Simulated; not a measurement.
# Mn3CuN (Pm-3m): single point with PBE

Aim: the single point of Mn3CuN with PBE.

All numbers are computed with an electronic-structure code; they aren't measurements. Logs are shortened: lines on timing, memory, paths and dates and some standing lists are left out, and cuts for length are marked.

## Step 1: Starting point

The structure is cubic, space group Pm-3m (No. 221). The conventional cell has a = 3.829 Å, b = 3.829 Å, c = 3.829 Å, α = 90.00°, β = 90.00°, γ = 90.00°. Cu (site symmetry m-3m) has 12 Mn at 2.71 Å as nearest neighbours. Around Mn (site symmetry 4/mmm) lie 2 N at 1.91 Å. N (site symmetry m-3m) has 6 Mn at 1.91 Å as nearest neighbours.

The cell comes from a database or a generator and needn't be the stable form of this composition.

## Step 2: Single point, PBE, collinear spin, ferromagnetic start

input.yaml reads:

```yaml
crystal:
  lattice:
    - [3.828847, 0.0, 0.0]
    - [0.0, 3.828847, 0.0]
    - [0.0, 0.0, 3.828847]
  atoms:
    - { symbol: Cu, position: [0.0, 0.0, 0.0], spin: 2.1 }
    - { symbol: Mn, position: [0.5, 0.0, 0.5], spin: 5.5 }
    - { symbol: Mn, position: [0.5, 0.5, 0.0], spin: 5.5 }
    - { symbol: Mn, position: [0.0, 0.5, 0.5], spin: 5.5 }
    - { symbol: "N", position: [0.5, 0.5, 0.5] }
hamiltonian:
  xc: pbe
  pseudopotentials: { kind: paw }
magnetization:
  spin_polarized: true
kpoints:
  mp_grid: { grid: [7, 7, 7] }
scf:
  occupations: { method: fermi_dirac, width: 0.05 }
output:
  forces: true
  stress: true
  eigenvalues: true
  write_density: true
  write_potential: true
  elf: true
  volumetric_format: npy
```

Potentials or basis: built-in PAW.

Launch:

```sh
> dft run input.yaml --threads 2 --pin off --max-ram 5120MiB --backend cpu --events-out ev --progress --plain --runs-dir out
```

Log:

```text
Warning: where an SCF of this run starts from atoms to list the orders of its open shells, Cu (site 0, from 0) starts with 1.00 μB on its 4s shell, in the place of the 2.10 μB that the deck gives it: its open shells can hold no more by Hund's first rule. To start from spheres of the given moment, type scf.initial_density.shell_occupations: []
Warning: where an SCF of this run starts from atoms to list the orders of its open shells, Mn (sites 1, 2, 3, from 0) starts with 5.00 μB on its 3d shell, in the place of the 5.50 μB that the deck gives it: its open shells can hold no more by Hund's first rule. To start from spheres of the given moment, type scf.initial_density.shell_occupations: []
Warning: RAYON_NUM_THREADS=2 ignored (pool sized by the plan → 2); use --threads N
Engine: dft, aarch64-unknown-linux-gnu
Pseudopotentials: kind: paw
Pseudopotential: Cu, paw, valence charge 19, recommended cutoff 420 eV (normal), Cu.paw
Pseudopotential: Mn, paw, valence charge 15, recommended cutoff 420 eV (normal), Mn.paw
Pseudopotential: N, paw, valence charge 5, recommended cutoff 420 eV (normal), N.paw
Functional definition: PBE
  parameter kappa = 0.804
  parameter beta = 0.06672455060314922
  exchange = pbe_x(kappa = kappa, mu = beta*pi^2/3)
  correlation = pbe_c(beta = beta)
Crystal: 5 atoms, lattice volume = 56.131 Å³
Basis set: ecut = 420 eV, 1045 PW (Γ), exchange–correlation on 54×54×54 points (8 copies of the dense FFT grid, shifted against one another)
Bands: 53, of which v1, the nominal top of the filled ones, is band 35 counted from 1 (34 counted from 0)
Symmetry: 48 space group operations
Space group: Pm-3m (ITA 221), of the structure as read, at distance tolerance 3.8e-5 Å
Magnetic group: BNS 221.92 (UNI 1594), of the structure as read, at distance tolerance 3.8e-5 Å
k-points: 20 of 343
Non-local potential: Cu, projectors of the file, l = 0: 3, l = 1: 2, l = 2: 3, l = 3: 1
Non-local potential: Mn, projectors of the file, l = 0: 3, l = 1: 2, l = 2: 3, l = 3: 1
Non-local potential: N, projectors of the file, l = 0: 2, l = 1: 2, l = 2: 1
PAW form: soft (Blöchl's): semilocal exchange-correlation on the pseudo side does not see the compensation charge
PAW one-centre angular grid: Cu, 590 points (default); XC on 64 Gauss nodes
PAW one-centre angular grid: Mn, 590 points (default); XC on 64 Gauss nodes
PAW one-centre angular grid: N, 110 points (default); XC on 64 Gauss nodes
Initial density: superposition of atomic densities (chi_scale 0.1, normalization cell, long waves kept (reshape's long-wave potential 0.01 eV rms))
Starting moments: Σ|m| = 18.6 μB on 4 of 5 sites
Initial wavefunctions: pseudopotential atomic-orbital guess
Functional: x = pbe(κ = 0.804, μ = 0.2195149727645171), c = pbe(β = 0.06672455060314922)
SCF iter   1: F=—  HF=-18705.570799 eV  |F-HF|=—  |Δ(HF+E_count)|=         —  Δρ=1.53e-1 (↑1.50e-1 ↓1.53e-1)  dr2=4.72e0  dr2_m=1.03e1  M=9.385 μB ∫|m|=9.602 μB  β_m=0.30  ethr=3.10e-3  ⟨swp⟩=6.3  Hψ=7242  notcnv=0  defer=7
Mixer restart at iter 1: flushing history
[... 26 lines left out ...]
Free energy (F): -18706.184196 eV
Harris-Foulkes:  -18706.184196 eV  (|F-HF|=8.69e-10)
Internal energy: -18706.150344 eV  (E = F + TS)
E sigma→0 (E₀):  -18706.167270 eV
Entropy (-TS):   -0.033852 eV (-6.770 meV/atom)
Fermi energy:    16.514541 eV
--- Per-component energies (eV) ---
  E_band       = -983.449758
  E_kinetic    = 1347.936689
  E_local      = -9810.195429  (includes V_loc(G=0)·N_el)
  E_nonlocal   = 1161.747597
  E_hartree    = 4156.492203
  E_xc         = -491.251061
  E_vxc        = -629.422198  (∫ρ·V_xc dr)
  E_paw        = -5690.568032  (= ΣΔE_a)
  E_vpaw       = -1366.503754  (= ΣTr[D̂ρ^β])
  E_aug_tail   = 0.000382  (compensation charges beyond the density's cutoff)
  E_ewald      = -9380.312692
  E_smearing   = -0.033852  (= −TS)
  E_closure    = 0.000000  (closes the sum)
  Σ components = -18706.184196   (vs F -18706.184196, Δ=0.00e0)
--- Forces (eV/Å), atoms counted from 1 ---
  atom   1  Cu    -0.00000000     0.00000000    -0.00000000
  atom   2  Mn    -0.00000000    -0.00000000    -0.00000000
  atom   3  Mn    -0.00000000     0.00000000    -0.00000000
  atom   4  Mn     0.00000000    -0.00000000     0.00000000
  atom   5  N      0.00000000     0.00000000     0.00000000
  max |Σ_I F_I| component: 6.49e-29 eV/Å
--- Stress (GPa, compression-positive) ---
       -1.236778      -0.000000       0.000000
        0.000000      -1.236778       0.000000
        0.000000       0.000000      -1.236778
  P = ⅓ Tr σ = -1.2368 GPa (-12.368 kbar)
--- Band table (eV; the first three rows and the last of 40) ---
  k-point 0 ↑: bands = ["-96.1854", "-64.0137", "-63.9593", "-63.9593", "-53.5424", "-53.5424", "-53.5424", "-32.9336", "-32.9336", "-32.9336", "-32.6553", "-32.6553", "-32.6553", "-32.6381", "-32.6381", "-32.6381", "-1.0566", "9.4545", "11.5676", "11.5676", "11.5676", "12.1473", "12.1473", "12.3019", "12.3019", "12.3019", "13.8687", "13.8687", "13.8687", "14.8247", "14.8247", "15.4205", "15.4205", "15.7168", "15.7168", "15.7168", "16.3251", "16.4009", "16.4009", "16.4009", "19.0657", "20.7117", "20.7117", "20.7117", "24.0278", "24.0278", "28.2173", "28.8641", "28.8641", "28.8641", "32.5637", "32.5637", "32.5637"]
  k-point 1 ↑: bands = ["-96.1855", "-64.0114", "-63.9617", "-63.9593", "-53.5425", "-53.5425", "-53.5425", "-32.9293", "-32.9293", "-32.9264", "-32.6572", "-32.6572", "-32.6558", "-32.6470", "-32.6405", "-32.6405", "-0.9568", "9.5503", "11.0010", "11.2952", "11.2952", "12.2377", "12.2589", "12.3754", "12.5817", "12.5817", "13.7901", "13.9356", "13.9356", "14.7763", "14.8586", "15.3967", "15.5271", "15.5645", "15.5645", "15.7050", "16.2275", "16.3874", "16.3874", "16.4011", "19.1852", "20.0505", "21.0413", "21.0413", "24.0822", "24.9568", "28.0789", "28.2578", "28.2578", "28.8447", "32.0608", "32.0608", "32.3368"]
  k-point 2 ↑: bands = ["-96.1855", "-64.0049", "-63.9681", "-63.9592", "-53.5425", "-53.5424", "-53.5424", "-32.9193", "-32.9193", "-32.9083", "-32.6688", "-32.6637", "-32.6637", "-32.6568", "-32.6442", "-32.6442", "-0.7167", "9.2831", "10.6864", "10.9308", "10.9308", "12.3406", "12.5360", "12.5839", "13.0020", "13.0020", "13.5688", "14.0102", "14.0102", "14.5208", "14.9575", "15.2619", "15.2983", "15.2983", "15.3357", "15.6802", "15.9646", "16.3626", "16.3626", "16.4016", "19.3534", "19.5715", "21.8398", "21.8398", "24.2679", "26.4312", "26.7083", "27.0410", "27.0410", "30.4501", "31.5821", "31.8871", "31.8871"]
  k-point 19 ↓: bands = ["-95.8493", "-61.2794", "-61.2764", "-61.2764", "-53.2193", "-53.2193", "-53.2193", "-30.8289", "-30.4632", "-30.4632", "-29.9615", "-29.9599", "-29.9599", "-29.7708", "-29.7708", "-29.7694", "0.5683", "8.7446", "8.7446", "8.7648", "12.7376", "13.4543", "13.4926", "13.4926", "13.9893", "13.9893", "15.4746", "15.7241", "15.7241", "16.4820", "16.4820", "16.6192", "16.8797", "16.8797", "16.9576", "18.3817", "18.3817", "18.8019", "18.9253", "18.9253", "20.5492", "20.5492", "20.6622", "22.2820", "25.3973", "26.4128", "26.4128", "28.1590", "33.3486", "33.3486", "33.5505", "34.4086", "34.4086"]
```

It took 10 s on 2 threads of Arm Neoverse V1, shared host; peak memory 0.45 GiB.

Results:

- Free energy: -18706.1842 eV
- Pressure: -1.2 GPa
- Band gap on the k mesh: none (metal or under the smearing width)
- Net moment: 7.37 μB per cell
- Absolute moment: 8.03 μB per cell
- Site moments: Cu +0.15; Mn +2.14; N -0.12 μB

Caveat: the magnetic or orbital state may not be the lowest; only a ferromagnetic start was run, and an antiferromagnetic order may lie lower in energy. With open d or f shells a metallic result of PBE can be an artefact of self-interaction; +U or a hybrid may open a gap.
